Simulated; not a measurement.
# KLaGeSe₄ — field gradients at the nuclei

The cell is a computed structure from the Materials Project (it need not be an observed phase), atoms as given.

```cif
data_KLaGeSe4
_symmetry_space_group_name_H-M 'P2_1'
_symmetry_Int_Tables_number 4
_cell_length_a 6.9997
_cell_length_b 7.1258
_cell_length_c 9.2011
_cell_angle_alpha 90.000
_cell_angle_beta 107.635
_cell_angle_gamma 90.000
loop_
_atom_site_label
_atom_site_type_symbol
_atom_site_symmetry_multiplicity
_atom_site_Wyckoff_symbol
_atom_site_fract_x
_atom_site_fract_y
_atom_site_fract_z
K K 2 a 0.7420 0.4917 0.9366
La La 2 a 0.7669 0.5029 0.4459
Ge Ge 2 a 0.2174 0.4709 0.3172
Se7 Se 2 a 0.5817 0.9177 0.4254
Se9 Se 2 a 0.0126 0.7448 0.2836
Se11 Se 2 a 0.0289 0.7279 0.7305
Se13 Se 2 a 0.4179 0.4674 0.1532
```

One atom of each set is listed.

Level of theory: DFT, PBE, plane waves and PAW, scalar-relativistic, 420 eV cutoff, Γ-centred 4×4×3 k-points, Fermi–Dirac smearing 0.02 eV.

V_zz is the principal component of the electric field gradient with the largest magnitude, η = (V_xx − V_yy)/V_zz and C_Q = eQV_zz/h.

⁴¹K: I = 3/2, Q = 73.40 mb; ¹³⁹La: I = 7/2, Q = 206.0 mb; ⁷³Ge: I = 9/2, Q = -196.0 mb. Quadrupole moments are those of Pyykkö's year-2017 table.

| site | atoms | first shell | V_zz (10²¹ V/m²) | η | C_Q (MHz) |
| --- | --- | --- | --- | --- | --- |
| K | 2 | 8 Se at 3.45–3.92 Å | 0.79 | 0.30 | 1.39 |
| La | 2 | 7 Se at 3.05–3.21 Å | -5.79 | 0.48 | -28.9 |
| Ge | 2 | 4 Se at 2.35–2.39 Å | -1.94 | 0.66 | 9.19 |
| Se7 | 2 | 1 Ge at 2.39 Å; also 2 La at 3.08–3.21 Å | 30.1 | 0.17 | – |
| Se9 | 2 | 1 Ge at 2.39 Å; also 2 La at 3.10–3.12 Å | 31.2 | 0.04 | – |
| Se11 | 2 | 1 Ge at 2.39 Å; also 2 La at 3.14–3.15 Å | 29.8 | 0.07 | – |
| Se13 | 2 | 1 Ge at 2.35 Å; also 1 La at 3.05 Å | 35.9 | 0.11 | – |

At Se7, Se9, Se11 and Se13 V_zz points along its bond to Ge (within 5°) in each case.

Se has no stable isotope with a ground-state quadrupole moment in the table, so no C_Q is given.

Without spin–orbit coupling (the program notes it for La) the gradients can shift by some per cent, and by up to a factor of two, as the program warns.

Timing: the run behind this (14 atoms in its input) took 2.3 min (wall time) on one thread of Arm Neoverse V2. Command: `dft run input.yaml --threads 1 --pin off --max-ram 2560MiB --backend cpu --events-out ev --progress --plain --runs-dir out`. The host was shared, and the program was a development build.
